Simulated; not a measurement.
**Li₂O: from supercell energies to defect levels (Ag on the Li site)**

These are results of DFT PBE, scalar-relativistic, plane waves, PAW, not measurements. Settings: 420 eV cutoff, 2×2×2 k-mesh, shifted by half a step, Gaussian smearing of 0.01 eV, collinear spin in charge +1, -1 alone.

Host crystal, relaxed:

```cif
data_structure
_symmetry_space_group_name_H-M 'P 1'
_symmetry_Int_Tables_number 1
_cell_length_a 3.2712
_cell_length_b 3.2712
_cell_length_c 3.2712
_cell_angle_alpha 60.000
_cell_angle_beta 60.000
_cell_angle_gamma 60.000
_cell_volume 24.75
loop_
_atom_site_label
_atom_site_type_symbol
_atom_site_fract_x
_atom_site_fract_y
_atom_site_fract_z
_atom_site_occupancy
Li1 Li 0.75000 0.75000 0.75000 1
Li2 Li 0.25000 0.25000 0.25000 1
O1 O 0.00000 0.00000 0.00000 1
```

The Ag on the Li site was set at (0.750, 0.750, 0.750) of the host cell, in a supercell of 48 sites (396 Å³), relaxed at fixed cell in each charge q. The host's Kohn–Sham gap is 4.98 eV and its static dielectric constant 7.8 (mean). For each charge: the supercell's free energy over the neutral one with q electrons exchanged at the valence band top, F(q) − F(0) + qE_v; the image-charge term; and the term that aligns the potential far from the defect with the host's.

| q | F(q) − F(0) + qE_v (eV) | image charge (eV) | alignment (eV) |
| --- | --- | --- | --- |
| +1 | -0.954 | 0.361 | 0.764 |
| 0 | 0.000 | 0.000 | 0.000 |
| -1 | 4.812 | 0.361 | -0.825 |

Task: Add the terms and find the levels between neighbouring charges, ε(q/q′) = [A(q′) − A(q)]/(q − q′), with and without the two corrections.

Result: A(q): 0.171 eV for +1, 0.000 eV for 0, 4.349 eV for -1.
```
 level corrected (eV over E_v) uncorrected (eV)
(+1/0)                    -0.17              0.95
(0/-1)                     4.35              4.81
```

As a check, a point charge in a simple cubic cell of this volume has q²αe²/(2εL) = 0.355 q² eV (e² = 14.40 eV Å, α = 2.837, L = 7.34 Å); the shape of the real cell can change it somewhat. The term grows as q², so it pushes donor levels down and acceptor levels up. The program doubts the alignment for q = +1, -1, so levels beside it are uncertain by about that term.

Task: Which of these charges is lowest with the Fermi level at the valence band top, at mid-gap and at the conduction band bottom?

Result: The line A(q) + qE_F that lies lowest gives the charge: 0 at E_F = 0.00 eV, 0 at E_F = 2.49 eV, -1 at E_F = 4.98 eV. (+1/0) falls outside this Kohn–Sham gap, so the change of charge isn't reached within it; the real gap is usually wider and may hold a localised level, while a level that comes from a carrier in the host's bands only marks the band edge and moves with it. In charge +1 the cell has partly filled levels, from a carrier spread over the host's bands, a defect level that the small cell broadens into a band, or a degenerate defect level that the symmetric start can't split, so the levels beside it are doubtful. In charge +1 the extra carrier may sit in the host's bands, sampled away from their edge; a term of -0.17 eV would put the level beside it at that edge (it also undoes corrections that don't apply to a spread carrier) and isn't included above. Without the alignment that the program doubts, the level (+1/0) would lie at 0.59 eV, inside the gap, so these runs don't decide whether the defect changes charge there. Without the alignment that the program doubts, the level (0/-1) would lie at 5.17 eV, outside the gap, so these runs don't decide whether the defect changes charge there. Charges beyond those computed could lie lower near the band edges.

Task: The neutral defect forms at 4.17 eV with atoms taken from and returned to the elements. What are the formation energies at those three Fermi levels, and what share of sites would hold the defect at 1200 K with E_F at mid-gap, if the host still stood at that temperature?

Result: E_f = E_f(0) + A(q) + qE_F = 4.17, 4.17, 3.54 eV. In the dilute limit the share is exp(−E_f/k_BT) = exp(−4.174/0.1034) = 3.0×10⁻¹⁸, leaving out degeneracy and vibrational entropy. Both elements stand at their elemental potentials, a limit that the host or competing compounds often put out of reach. The small cell and the narrow Kohn–Sham gap leave errors of tenths of an eV or more, which change the share by orders of magnitude.

Cost: 7 of the runs behind this took 3.3 s to 1.9 min of wall time each (median 39 s), on 1 to 4 threads of Arm Neoverse V1 (where recorded). Of these: PBE single point, 5.1 s on 4 threads; PBE relaxation (3 runs), 39 s to 1.9 min each on 4 threads. Launch command of the longest: `dft run input.yaml --threads 4 --pin off --max-ram 6144MiB --backend cpu --events-out ev --progress --plain --runs-dir out`. The times give a sense of scale, and aren't a controlled comparison. Some machines were shared, and the program was a development build.
